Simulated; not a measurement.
**Where the states of W2C lie**

```cif
data_structure
_symmetry_space_group_name_H-M 'P-3m1'
_symmetry_Int_Tables_number 164
_cell_length_a 3.0700
_cell_length_b 3.0700
_cell_length_c 4.6784
_cell_angle_alpha 90.000
_cell_angle_beta 90.000
_cell_angle_gamma 120.000
_cell_volume 38.19
loop_
_atom_site_label
_atom_site_type_symbol
_atom_site_symmetry_multiplicity
_atom_site_Wyckoff_symbol
_atom_site_fract_x
_atom_site_fract_y
_atom_site_fract_z
_atom_site_occupancy
W1 W 2 d 0.33333 0.66667 0.74633 1
C1 C 1 a 0.00000 0.00000 0.00000 1
```

The runs use the primitive cell with vectors (3.070, 0.000, 0.000), (-1.535, 2.659, 0.000), (0.000, 0.000, 4.678) Å, to which the k mesh refers.

It takes space group P-3m1 (No. 164, trigonal). Conventional cell: a = 3.070 Å, b = 3.070 Å, c = 4.678 Å, α = 90.00°, β = 90.00°, γ = 120.00°. W (site symmetry 3m) has 3 C at 2.13 Å as nearest neighbours. Around C (site symmetry -3m) lie 6 W at 2.13 Å.

Structure from Materials Project entry mp-1008625 (possibly hypothetical), not relaxed further.

Spin–orbit coupling is left out, though it moves levels of the heavy atoms by tenths of an eV or more.

All numbers below come from DFT, r2SCAN, all-electron LAPW, scalar-relativistic.

Sampling and basis: a Γ-centred 14×14×8 k mesh, Fermi–Dirac smearing of 0.05 eV, basis error target 1 meV/atom, no spin polarisation.

States per eV and cell, averaged over 0.4 eV, from -5.8 to 4.0 eV, with energies (bin centres) from the Fermi level; empty bins are left out. The partial columns, the largest 5 alone, are projections on Löwdin-orthogonalised atomic shells (those that the program's projection atoms carry: the occupied ones and, for some elements, an empty d or f shell; other empty shells have no column), summed over atoms of an element. Weights on diffuse s and p shells depend on that basis and aren't pure angular character.

| E (eV) | total | W 5d | C 2p | W 6s | C 2s | W 5p |
| --- | --- | --- | --- | --- | --- | --- |
| -5.7 | 1.70 | 0.83 | 0.85 | 0.01 | 0.00 | 0.02 |
| -5.3 | 0.29 | 0.28 | 0.01 | 0.00 | 0.00 | 0.00 |
| -4.9 | 0.64 | 0.59 | 0.02 | 0.02 | 0.00 | 0.00 |
| -4.5 | 1.28 | 1.11 | 0.04 | 0.09 | 0.01 | 0.01 |
| -4.1 | 2.49 | 1.87 | 0.12 | 0.32 | 0.08 | 0.03 |
| -3.7 | 2.78 | 2.20 | 0.15 | 0.27 | 0.04 | 0.03 |
| -3.3 | 2.33 | 1.82 | 0.21 | 0.16 | 0.02 | 0.03 |
| -2.9 | 1.77 | 1.43 | 0.13 | 0.14 | 0.02 | 0.02 |
| -2.5 | 2.37 | 1.82 | 0.16 | 0.21 | 0.09 | 0.02 |
| -2.1 | 1.01 | 0.79 | 0.07 | 0.09 | 0.02 | 0.01 |
| -1.7 | 0.84 | 0.80 | 0.02 | 0.01 | 0.00 | 0.00 |
| -1.3 | 1.05 | 0.98 | 0.04 | 0.01 | 0.00 | 0.00 |
| -0.9 | 1.04 | 0.97 | 0.05 | 0.01 | 0.00 | 0.00 |
| -0.5 | 1.09 | 1.01 | 0.06 | 0.00 | 0.00 | 0.00 |
| -0.1 | 1.21 | 1.11 | 0.08 | 0.01 | 0.00 | 0.00 |
| 0.3 | 1.87 | 1.62 | 0.17 | 0.03 | 0.01 | 0.00 |
| 0.7 | 2.17 | 1.83 | 0.22 | 0.05 | 0.01 | 0.00 |
| 1.1 | 1.98 | 1.72 | 0.18 | 0.03 | 0.01 | 0.00 |
| 1.5 | 2.53 | 2.19 | 0.22 | 0.05 | 0.02 | 0.00 |
| 1.9 | 3.15 | 2.76 | 0.26 | 0.05 | 0.02 | 0.00 |
| 2.3 | 2.49 | 2.18 | 0.19 | 0.06 | 0.01 | 0.00 |
| 2.7 | 2.64 | 2.19 | 0.26 | 0.10 | 0.01 | 0.00 |
| 3.1 | 2.05 | 1.69 | 0.22 | 0.08 | 0.01 | 0.00 |
| 3.5 | 1.28 | 0.92 | 0.20 | 0.06 | 0.03 | 0.00 |
| 3.9 | 1.31 | 0.84 | 0.22 | 0.06 | 0.11 | 0.00 |

**Question.** Which of the resolved shells contributes most within 0.3 eV of the Fermi level?

**Answer.** W 5d, with 90 % of all states there; C 2p follows with 7 %.

Timing: the run behind this (3 atoms in its input) needed 2.5 min on one thread (processor not recorded). The program was a development build.
